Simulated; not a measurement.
## Run times of several calculations on Si3N4 with Al replacing Si

Si3N4 with Al replacing Si, cell charge -1. Cell: 42 atoms, space group P1, a = 7.595 Å, b = 7.595 Å, c = 8.707 Å, α = 90.00°, β = 90.00°, γ = 120.00°.

All runs are DFT with the program on 1 thread of Arm Neoverse V2 (aarch64; 8 cores open to the job, memory cap 3.0 GiB, no GPU), a shared host.

(1) Rank the runs by wall time, shortest first.
A. single point, PBE, 420 eV, 3×3×2 k-points, smearing 0.01 eV
B. relaxation of the ions, PBE, 420 eV, 3×3×2 k-points, smearing 0.01 eV
C. single point at relaxed positions, r2SCAN, 500 eV, 3×3×2 k-points, smearing 0.01 eV

Results:

(1) A (2 min, 0.94 GiB), C (3.8 min, 1.7 GiB), B (12 min, 1 GiB).
